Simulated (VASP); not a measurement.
# CSO under changes of volume

One of the cells (25.860 Å³/atom); the others are scaled copies at fixed shape and fractional positions:

```
S O C
1.0
     3.31580    1.91438    2.03692
    -3.31580    1.91438    2.03692
     0.00000   -3.82876    2.03692
S O C
1 1 1
Direct
  0.54100 0.54100 0.54100
  0.99149 0.99149 0.99149
  0.79770 0.79770 0.79770
```

The cell comes from a database or a generator and needn't be the stable form of this composition.

```yaml
Program: VASP 6.6.1
Functional: PBE
Potentials_or_basis: VASP PAW PBE potentials, release 64 (S, O, C)
Cutoff: 520 eV
k_mesh: 7 × 7 × 7
Occupations: fermi-dirac, width 0.05 eV
Spin: no spin polarisation
```

```tsv
volume (Å³/atom)	energy over the lowest point (meV/atom)	pressure (GPa)	gap on the mesh (eV)	largest force (eV/Å)
23.831	?	?	?	?
24.338	9.42	3.0	5.03	1.689
24.845	1.94	1.5	4.98	0.812
25.860	0.00	-1.0	4.88	0.774
26.367	4.75	-2.1	4.83	1.490
26.874	12.84	-3.1	4.78	2.160
```

Question: What does the run at 23.831 Å³/atom give?

Answer: Energy over the lowest point 21.84 meV/atom; pressure 4.6 GPa; gap on the mesh 5.08 eV; largest force 2.629 eV/Å.

Worked out: A Birch-Murnaghan fit of order 3 (a polynomial in V^(-2/3)) to the other rows has its minimum at 25.47 Å³/atom with B0 = V·E''(V) = 63 GPa and B' = 3.9 at fixed shape and positions, which overstates the stiffness. It gives 21.84 meV/atom at 23.831 Å³/atom, against the run's 21.84, and -dE/dV = 4.8 GPa, against 4.6. A straight line through the other rows of the gap, of slope -2.52 eV per unit of ln V, extrapolates to 5.08 eV, against the run's 5.08.

Energies are extrapolated to zero smearing.

Caveats: the standard files for N, O and F lose accuracy on very short bonds; an odd mesh through Γ misses points on the zone boundary, where band edges often lie; forces of over 1 eV/Å show positions far from the minimum, so gaps and moduli don't describe the material at rest (some runs).

Timing: 6 timed runs behind this (PBE equation of state; inputs of 3 atoms) took 18 to 30 s of wall time each (median 18 s), on one MPI rank of Intel Xeon Platinum 8559C (Emerald Rapids). Launch command: `mpirun -np 1 vasp_std > vasp.out`. The hosts were shared with other jobs.
